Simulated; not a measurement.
## AlGaN2: energy change and pressure against displacement

All results are calculated. One atom of a crystal moved along a line, all else fixed, by plane-wave density functional theory with PAW datasets, free energies less that of the undisturbed cell, pressure positive in compression; scalar-relativistic.

The cell before atoms are moved (space group P3m1, No. 156):
```
cell vectors (Å)
   3.1722     0.0000     0.0000
  -1.5861     2.7472     0.0000
   0.0000     0.0000     5.1428
atoms (fractions of the cell vectors)
Al  0.00000  0.00000  0.99930
Ga  0.66670  0.33330  0.49730
N   0.66670  0.33330  0.11170
N   0.00000  0.00000  0.62820
```

Settings of every row: functional PBE; dispersion none; spin none; wave cutoff 420 eV; k mesh 12x12x6; occupations gaussian; smearing width 0.05 eV; k shift 0x0x0; start relaxed; moved atom 2; direction 0.57735, 0.57735, 0.57735 Cartesian unit vector.

Limits: the cell comes from a prototype or a list of computed structures and needn't be the stable phase.

| row | displacement (Å) | energy change (eV a cell) | pressure (GPa) | force along direction (eV/Å summed over the moved atoms) |
| --- | --- | --- | --- | --- |
| 1 | -0.1 | 0.0732 | 0.387 | 1.4537 |
| 2 | -0.075 | 0.0413 | 0.19 | 1.0966 |
| 3 | -0.05 | ? | ? | ? |
| 4 | -0.025 | 0.0046 | -0.002 | 0.369 |
| 5 | 0 | 0 | 0.005 | -0.0004 |
| 6 | 0.025 | 0.0047 | 0.082 | -0.3728 |
| 7 | 0.05 | 0.0187 | 0.23 | -0.7477 |
| 8 | 0.075 | 0.0421 | 0.45 | -1.1246 |
| 9 | 0.0875 | 0.0573 | 0.586 | -1.3137 |
| 10 | 0.1 | 0.0749 | 0.741 | -1.5031 |

Question: what energy change and pressure should row 3 give?

Worked fit of energy change. Take t = displacement, in Å. The shown rows have t = -0.1, -0.075, -0.025, 0, 0.025, 0.05, 0.075, 0.0875, 0.1. Least squares give energy change = −1e-05 + 0.0069 × t + 7.407 × t² eV a cell; a straight line predicts inner rows, each left out in turn, worse (root mean square 0.027 against 0.00015 eV a cell). The rows lie off it by -0.0002, 0.0002, 0.0002, 0.0000, -0.0001, -0.0002, -0.0001, 0.0000, 0.0001. The withheld row has t = -0.05, so the fit gives −1e-05 + 0.0069 × (-0.05) + 7.407 × (-0.05)² = 0.0182 eV a cell.

The calculation gave 0.0184 eV a cell. The fit lies 0.0002 eV a cell (1.1 % of the value, 0.27 % of the column's range) below it; its largest miss of a shown row is 0.0002 eV a cell.

Worked fit of pressure. Take t = displacement, in Å. The shown rows have t = -0.1, -0.075, -0.025, 0, 0.025, 0.05, 0.075, 0.0875, 0.1. Least squares give pressure = 0.0047 + 1.75 × t + 55.94 × t² GPa; a straight line predicts inner rows, each left out in turn, worse (root mean square 0.21 against 0.002 GPa). The rows lie off it by -0.002, 0.002, 0.002, 0.000, -0.001, -0.002, -0.001, 0.000, 0.002. The withheld row has t = -0.05, so the fit gives 0.0047 + 1.75 × (-0.05) + 55.94 × (-0.05)² = 0.057 GPa.

The calculation gave 0.06 GPa. The fit lies 0.003 GPa (5 % of the value, 0.4 % of the column's range) below it; its largest miss of a shown row is 0.002 GPa.

The other values of row 3: force along direction 0.7349 eV/Å summed over the moved atoms.
